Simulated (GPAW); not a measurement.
# LaSe (Pm-3m) in GPAW: single point with PBE

Aim: the single point of LaSe with PBE.

Everything below comes from runs of GPAW 26.7.0. Logs are shortened: lines on timing, memory, paths and dates and some standing lists are left out, and cuts for length are marked. The log counts tension as positive stress, the text compression.

**1. Starting point**

It takes space group Pm-3m (No. 221, cubic). Conventional cell: a = 3.714 Å, b = 3.714 Å, c = 3.714 Å, α = 90.00°, β = 90.00°, γ = 90.00°. Around La (site symmetry m-3m) lie 8 Se at 3.22 Å. Se (site symmetry m-3m) has 8 La at 3.22 Å as nearest neighbours.

The cell comes from a database or a generator and needn't be the stable form of this composition.

**2. Single point, PBE**

File run.py:

```python
from ase.io import read
from gpaw import PW
from gpaw.dft import DFT

atoms = read('POSCAR')

dft = DFT(atoms,
          mode=PW(800),
          xc='PBE',
          kpts={'size': (7, 7, 7), 'gamma': True},
          occupations={'name': 'fermi-dirac', 'width': 0.05},
          nbands=21,
          convergence={'density': 1e-05, 'energy': 1e-05},
          maxiter=150,
          txt='gpaw.txt')
print(f'Energy: {dft.calculate_energy():.6f} eV')
print('Forces (eV/A):')
print(dft.calculate_forces().round(4))
print('Stress (eV/A^3):', dft.calculate_stress().round(6))
dft.write_gpw_file('gs.gpw')
```

File POSCAR:

```
LaSe
1.0
    3.7135780000      0.0000000000      0.0000000000
    0.0000000000      3.7135780000      0.0000000000
    0.0000000000      0.0000000000      3.7135780000
La Se
1 1
Direct
    0.0000000000      0.0000000000      0.0000000000
    0.5000000000      0.5000000000      0.5000000000
```

Potentials or basis: GPAW PAW data sets (gpaw-data 1.2.1), pw.

Started as:

```
$ OMP_NUM_THREADS=1 python run.py
```

gpaw.txt:

```text
Diagonalizing LCAO Hamiltonian
Converting LCAO to pw mode
   .--------.
  /|        |
 * |        |
 | |   Se   |
 | |        |
 | .--------.
 |/        /
 La-------*

Atoms  # Å, Bohr magnetons
|   | symbol |        x |        y |        z |    initial magnetic moments |
|---|--------|----------|----------|----------|-----------------------------|
| 0 |     La | 0.000000 | 0.000000 | 0.000000 | ( 0.0000,  0.0000,  0.0000) |
| 1 |     Se | 1.856789 | 1.856789 | 1.856789 | ( 0.0000,  0.0000,  0.0000) |

Unit cell  # Å
| periodic |        x |        y |        z |  lengths |    angles |
|----------|----------|----------|----------|----------|-----------|
|      yes | 3.713578 | 0.000000 | 0.000000 | 3.713578 | 90.000000 |
|      yes | 0.000000 | 3.713578 | 0.000000 | 3.713578 | 90.000000 |
|      yes | 0.000000 | 0.000000 | 3.713578 | 3.713578 | 90.000000 |

Number of symmetries: 48
Symmetry operations  # r_c * U_cc + t_c -> r_c
|    | kind |            matrix            |
|----|------|------------------------------|
|  0 |  E   |  1, 0, 0,  0, 1, 0,  0, 0, 1 |
|  1 |  σ   |  1, 0, 0,  0, 1, 0,  0, 0,-1 |
|  2 |  σ   |  1, 0, 0,  0, 0, 1,  0, 1, 0 |
|  3 |  C4  |  1, 0, 0,  0, 0, 1,  0,-1, 0 |
|  4 |  C4  |  1, 0, 0,  0, 0,-1,  0, 1, 0 |
|  5 |  σ   |  1, 0, 0,  0, 0,-1,  0,-1, 0 |
|  6 |  σ   |  1, 0, 0,  0,-1, 0,  0, 0, 1 |
|  7 |  C2  |  1, 0, 0,  0,-1, 0,  0, 0,-1 |
|  8 |  σ   |  0, 1, 0,  1, 0, 0,  0, 0, 1 |
|  9 |  C2  |  0, 1, 0,  1, 0, 0,  0, 0,-1 |
| 10 |  C3  |  0, 1, 0,  0, 0, 1,  1, 0, 0 |
| 11 |  S6  |  0, 1, 0,  0, 0, 1, -1, 0, 0 |
| 12 |  S6  |  0, 1, 0,  0, 0,-1,  1, 0, 0 |
| 13 |  C3  |  0, 1, 0,  0, 0,-1, -1, 0, 0 |
| 14 |  C4  |  0, 1, 0, -1, 0, 0,  0, 0, 1 |
| 15 |  S4  |  0, 1, 0, -1, 0, 0,  0, 0,-1 |
| 16 |  C3  |  0, 0, 1,  1, 0, 0,  0, 1, 0 |
| 17 |  S6  |  0, 0, 1,  1, 0, 0,  0,-1, 0 |
| 18 |  σ   |  0, 0, 1,  0, 1, 0,  1, 0, 0 |
| 19 |  C4  |  0, 0, 1,  0, 1, 0, -1, 0, 0 |
| 20 |  C2  |  0, 0, 1,  0,-1, 0,  1, 0, 0 |
| 21 |  S4  |  0, 0, 1,  0,-1, 0, -1, 0, 0 |
| 22 |  S6  |  0, 0, 1, -1, 0, 0,  0, 1, 0 |
| 23 |  C3  |  0, 0, 1, -1, 0, 0,  0,-1, 0 |
| 24 |  S6  |  0, 0,-1,  1, 0, 0,  0, 1, 0 |
| 25 |  C3  |  0, 0,-1,  1, 0, 0,  0,-1, 0 |
| 26 |  C4  |  0, 0,-1,  0, 1, 0,  1, 0, 0 |
| 27 |  σ   |  0, 0,-1,  0, 1, 0, -1, 0, 0 |
| 28 |  S4  |  0, 0,-1,  0,-1, 0,  1, 0, 0 |
| 29 |  C2  |  0, 0,-1,  0,-1, 0, -1, 0, 0 |
| 30 |  C3  |  0, 0,-1, -1, 0, 0,  0, 1, 0 |
| 31 |  S6  |  0, 0,-1, -1, 0, 0,  0,-1, 0 |
| 32 |  C4  |  0,-1, 0,  1, 0, 0,  0, 0, 1 |
| 33 |  S4  |  0,-1, 0,  1, 0, 0,  0, 0,-1 |
| 34 |  S6  |  0,-1, 0,  0, 0, 1,  1, 0, 0 |
| 35 |  C3  |  0,-1, 0,  0, 0, 1, -1, 0, 0 |
| 36 |  C3  |  0,-1, 0,  0, 0,-1,  1, 0, 0 |
| 37 |  S6  |  0,-1, 0,  0, 0,-1, -1, 0, 0 |
| 38 |  σ   |  0,-1, 0, -1, 0, 0,  0, 0, 1 |
| 39 |  C2  |  0,-1, 0, -1, 0, 0,  0, 0,-1 |
| 40 |  σ   | -1, 0, 0,  0, 1, 0,  0, 0, 1 |
| 41 |  C2  | -1, 0, 0,  0, 1, 0,  0, 0,-1 |
| 42 |  C2  | -1, 0, 0,  0, 0, 1,  0, 1, 0 |
| 43 |  S4  | -1, 0, 0,  0, 0, 1,  0,-1, 0 |
| 44 |  S4  | -1, 0, 0,  0, 0,-1,  0, 1, 0 |
| 45 |  C2  | -1, 0, 0,  0, 0,-1,  0,-1, 0 |
| 46 |  C2  | -1, 0, 0,  0,-1, 0,  0, 0, 1 |
| 47 |  i   | -1, 0, 0,  0,-1, 0,  0, 0,-1 |

BZ-sampling:
  Number of BZ points: 343
  Number of IBZ points: 20

  Monkhorst-Pack size: [7, 7, 7]
  Monkhorst-Pack shift: [0, 0, 0]

K-points  # in reciprocal-cell coordinates
|     |                                coordinates |     weight |
|-----|--------------------------------------------|------------|
|   0 | (  0.00000000,   0.00000000,   0.00000000) | 0.00291545 |
|   1 | (  0.14285714,   0.00000000,   0.00000000) | 0.01749271 |
|   2 | (  0.14285714,   0.14285714,   0.00000000) | 0.03498542 |
|   3 | (  0.14285714,   0.14285714,   0.14285714) | 0.02332362 |
|   4 | (  0.28571429,   0.00000000,   0.00000000) | 0.01749271 |
|   5 | (  0.28571429,   0.14285714,   0.00000000) | 0.06997085 |
|   6 | (  0.28571429,   0.14285714,   0.14285714) | 0.06997085 |
|   7 | (  0.28571429,   0.28571429,   0.00000000) | 0.03498542 |
|   8 | (  0.28571429,   0.28571429,   0.14285714) | 0.06997085 |
|   9 | (  0.28571429,   0.28571429,   0.28571429) | 0.02332362 |
| ... |                                            |            |
|  19 | (  0.42857143,   0.42857143,   0.42857143) | 0.02332362 |

Plane wave coefficients: 2649
Cutoff: 800.0 eV

Spin-components: 1 (collinear spins)
Bands:           21
Projectors:      13
Spin-degeneracy: 2
Datatype:        complex128

Parallelization:
  kpt:    1
  domain: 1
  band:   1

Density:
  Valence electrons: 17.0
  Components: 1
  Grid points: [25 25 25]
  Charge: 0.0  # |e|

Potential:
  Grid points: [25 25 25]

species:
  La:
    name:    Lanthanum
    Z:       57.0
    valence: 11
    core:    46
    charge:  0.0  # [|e|]
    compensation charges:
      type: gauss
      rc: 0.35  # [Å]
      lmax: 2
    cutoffs:
      filter: 1.17  # [Å]
      core: 2.19  # [Å]
    projectors
    | kind |    occ | energy [eV] | rcut [Å] |
    |------|--------|-------------|----------|
    |   5s |  2.000 |     -38.923 |    1.164 |
    |   6s |  2.000 |      -3.679 |    1.164 |
    |   5p |  6.000 |     -22.400 |    1.164 |
    |   6p |  0.000 |      -1.352 |    1.164 |
    |   5d |  1.000 |      -3.090 |    1.164 |
    |   4f |  0.000 |      -4.340 |    1.164 |
    |    d |        |      24.122 |    1.164 |
    |    f |        |      22.872 |    1.164 |

    Using partial waves for La as LCAO basis

  Se:
    name:    Selenium
    Z:       34.0
    valence: 6
    core:    28
    charge:  0.0  # [|e|]
    compensation charges:
      type: gauss
      rc: 0.27  # [Å]
      lmax: 2
    cutoffs:
      filter: 1.77  # [Å]
      core: 2.67  # [Å]
    projectors
    | kind |    occ | energy [eV] | rcut [Å] |
    |------|--------|-------------|----------|
    |   4s |  2.000 |     -17.277 |    0.847 |
    |   4p |  4.000 |      -6.512 |    1.005 |
    |    s |        |       9.935 |    0.847 |
    |    p |        |      20.699 |    1.005 |
    |    d |        |       0.000 |    0.847 |

    Using partial waves for Se as LCAO basis

Reference energy: -297216.654852  # eV

eigensolver:
  PPCG
  Converge bands: occupied
  niter=2

density mixing:
  MSR1-Mixer
  Pratt-step length: 0.05
  Maximum mixing coefficient: 0.75
  Old densities: 10
  SVD Regularization: 0.005
  Good broyden scale: 1.0
  Trust region scale: 1.0
  Backstep threshold: 4.0
  History deletion threshold: 6.0
  Fourier metric: weight=20.0, sigma=0.015

occupation numbers:
  Fermi-Dirac:
    width: 0.0500  # eV

poisson solver:
  ecut: 6400.0  # eV

xc functional:
  name: PBE with 2 nearest neighbor stencil

convergence criteria:
- Maximum integral of absolute [dens]ity change: 1e-05 electrons / valence electron
- Maximum [total energy] change in last 3 cyles: 1e-05 eV / valence electron
- Maximum integral of absolute [eigenst]ate change: 4e-08 eV^2 / valence electron
maximum number of iterations: 150

SCF iterations
|iter     | |      energy | eigst |  dens |
|---------|-|-------------|-------|-------|
|iter:   1| |  -11.744051 | -0.36 |       |
|iter:   2| |  -11.734138 | -2.93 | -1.39 |
|iter:   3| |  -11.714142 | -2.17 | -1.42 |
|iter:   4| |  -11.716975 | -3.51 | -2.00 |
|iter:   5| |  -11.717658 | -3.47 | -2.34 |
|iter:   6| |  -11.717664 | -5.39 | -3.27 |
|iter:   7| |  -11.717667c| -6.80 | -3.83 |
|iter:   8| |  -11.717667c| -7.94c| -4.69 |
|iter:   9| |  -11.717667c| -8.13c| -5.07c|
SCF steps: 9
Energy contributions relative to reference atoms: (reference = -297216.654852)

Energy contributions:
  Kinetic:          18.063203
  Coulomb:         -14.886153
  Zero:             -0.488460
  External:          0.000000
  Xc:              -14.396522
  Entropy:          -0.019471
  Spinorbit:         0.000000
  ----------------------------
  Free energy:     -11.727402
  Extrapolated:    -11.717667

Forces  # eV/Ang
|        x |        y |       z |
|----------|----------|---------|
| -0.00000 | -0.00000 | 0.00000 |  # La   0
|  0.00000 |  0.00000 | 0.00000 |  # Se   1

Stress tensor  # eV/Ang^3
|         x |         y |         z |
|-----------|-----------|-----------|
| -0.000341 |  0.000000 |  0.000000 |
|  0.000000 | -0.000341 |  0.000000 |
|  0.000000 |  0.000000 | -0.000341 |

Writing to gs.gpw (mode='')

  __  _  _
 | _ |_)|_||  |
 |__||  | ||/\| - 26.7.0

Input parameters:
  mode=PW(ecut=800.0),
  convergence={'density': 1e-05, 'energy': 1e-05},
  kpts=MonkhorstPack(size=(7, 7, 7), gamma=True),
  maxiter=150,
  nbands=21,
  occupations=Occupations(name='fermi-dirac', width=0.05),
  xc=XC(name='PBE')
# Writing to gs.gpw (mode='')
```

Wall time 21 s (1 thread of Arm Neoverse V1, shared host); peak memory 0.19 GiB.

Results:

```
Free energy            : -11.7274 eV
Pressure               : 0.1 GPa
Band gap on the k mesh : none (metal or under the smearing width)
```

Caveat: one-centre terms of the f shell are cut off.
